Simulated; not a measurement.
This input for FeSi2 was spoiled on purpose:

```yaml
crystal:
  lattice:
    - [2.7031027843, 0.0, 0.0]
    - [0.0, 2.7031027843, 0.0]
    - [0.0, 0.0, 5.13952317]
  atoms:
    - { symbol: Fe, position: [0.0, 0.0, 0.0], spin: 2.5 }
    - { symbol: Si, position: [0.5, 0.5, 0.2722963831] }
    - { symbol: Si, position: [0.5, 0.5, 0.7277036169] }
basis:
  ecutwfc: 420
  ecutrho_ratio: 4
kpoints:
  mp_grid: { grid: [12, 12, 8] }
hamiltonian:
  xc: pbe
scf:
  occupations: { method: gaussian, width: 0.05 }
  max_iter: [1, 2]
output:
  forces: true
  stress: true
magnetization:
  spin_polarized: true
```

Launched as:
```sh
dft run input.yaml --threads 4 --pin off --max-ram 7168MiB --backend cpu --events-out ev --progress --plain --runs-dir out
```

Question: What is wrong with it?

Answer: A value of the wrong type. Against the sound input: scf.max_iter: [1, 2].

What the program printed:

```
Error: YAML parse error: error: line 19 column 13: expected string scalar
  --> <input>:19:13
   |
```

The input was refused before any iteration. Cost: 0.02 s on 4 threads of Arm Neoverse V1 (shared host), peak memory 0.022 GiB. The run before the change (PBE, 420 eV, 12×12×8 mesh) gave:

```tsv
run	P (GPa)	gap on the mesh (eV)	cell moment (μB)	largest force component (eV/Å)
sound	0.0	metal	0.07	0.000
```

The two runs also differ in their start: the sound one had the moments 0.08, 0.00, 0.00 μB typed, and went on from the state of an earlier run.

The chain of runs began from a cell as deposited in COD, expanded in volume.

Of that run: The run wasn't fully tested for a lower electronic state. So small a moment in a metal hangs on mesh and smearing, and semilocal functionals can overstate it, so the real crystal may have none.
